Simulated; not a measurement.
# TiSb2 (I4/mcm): equation of state

One table from this session's results is given with a row withheld; the runs are named, their logs left out.

Method: DFT PBE, scalar-relativistic, plane waves, PAW.

1 further run of the same task is left out (it didn't finish). Runs told in other sessions of the task aren't counted.

## The system as given

Symmetry: I4/mcm, No. 140, tetragonal system. Conventional cell: a = 6.740 Å, b = 6.740 Å, c = 5.778 Å, α = 90.00°, β = 90.00°, γ = 90.00°. Around Ti (site symmetry 422) lie 2 Ti at 2.89 Å and 8 Sb at 2.94 Å. Sb (site symmetry m2m) has 1 Sb at 2.91 Å and 4 Ti at 2.94 Å in its first shell of neighbours.

Coordinates:

```cif
data_structure
_symmetry_space_group_name_H-M 'P 1'
_symmetry_Int_Tables_number 1
_cell_length_a 5.5734
_cell_length_b 5.5734
_cell_length_c 5.5734
_cell_angle_alpha 105.589
_cell_angle_beta 105.589
_cell_angle_gamma 117.552
_cell_volume 131.26
loop_
_atom_site_label
_atom_site_type_symbol
_atom_site_fract_x
_atom_site_fract_y
_atom_site_fract_z
_atom_site_occupancy
Ti1 Ti 0.25000 0.25000 0.00000 1
Ti2 Ti 0.75000 0.75000 0.00000 1
Sb1 Sb 0.65255 0.15255 0.80511 1
Sb2 Sb 0.15255 0.34745 0.50000 1
Sb3 Sb 0.34745 0.84745 0.19489 1
Sb4 Sb 0.84745 0.65255 0.50000 1
```

An earlier run at PBE left this cell at 21.876 Å³/atom and 0.00 GPa (6×6×6 mesh).

Volume factors to run: 0.980, 1.020, 0.960, 1.040.

The first run:

input.yaml reads:

```yaml
crystal:
  lattice:
    - [-3.3474838585, 3.3474838585, 2.8697826645]
    - [3.3474838585, -3.3474838585, 2.8697826645]
    - [3.3474838585, 3.3474838585, -2.8697826645]
  atoms:
    - { symbol: Ti, position: [0.25, 0.25, 0.0] }
    - { symbol: Ti, position: [0.75, 0.75, 0.0] }
    - { symbol: Sb, position: [0.6525536977, 0.1525536977, 0.8051073954] }
    - { symbol: Sb, position: [0.1525536977, 0.3474463023, 0.5] }
    - { symbol: Sb, position: [0.3474463023, 0.8474463023, 0.1948926046] }
    - { symbol: Sb, position: [0.8474463023, 0.6525536977, 0.5] }
basis:
  ecutwfc: 420
  ecutrho_ratio: 4
kpoints:
  mp_grid: { grid: [6, 6, 6] }
hamiltonian:
  xc: pbe
scf:
  occupations: { method: gaussian, width: 0.05 }
output:
  forces: true
  stress: true
  eigenvalues: true
relax:
  f_tol: 0.01
  max_steps: 40
  cell: { stress_tol: 0.1, fix: [volume] }
```

Launch:

```
$ dft run input.yaml --threads 4 --pin off --max-ram 7168MiB --backend cpu --events-out ev --progress --plain --runs-dir out
```

Steps of the session up to this table: Volume × 0.980; Volume × 1.020; Volume × 0.960; Volume × 1.040.

One of the session's tables, all rows but one given; the rest of the session is left out.

It belongs to the step «The fit». 

| volume (Å³/atom) | energy (meV/atom) | pressure (GPa) |
| --- | --- | --- |
| 21.001 | 10.30 | 3.95 |
| 21.439 | ? | ? |
| 21.876 | 0.00 | 0.00 |
| 22.314 | 2.36 | -1.66 |
| 22.751 | 8.99 | -3.14 |

Estimate the missing values for volume (Å³/atom) = 21.439.

Worked estimate for «energy (meV/atom)». A straight line through the neighbours (21.001, 10.30) and (21.876, 0.00) gives 10.30 + (0.00 − 10.30) × (21.439 − 21.001) / (21.876 − 21.001) = 5.14; a parabola fitted to 3 rows on both sides gives 2.64.

As computed: energy (meV/atom): 2.45; pressure (GPa): 1.86. In «energy (meV/atom)» the line misses by +2.69 and the parabola by +0.19.

Wall times with 6 atoms in the input, where recorded: PBE fixed-volume relaxation (4 runs), 7.8 to 8.4 s each; PBE single point, 18 s. They ran on 4 threads of Intel Xeon 6975P-C (Granite Rapids). Each time covers all that its run computed. The hosts were shared, so the times are rough. The program was a development build.
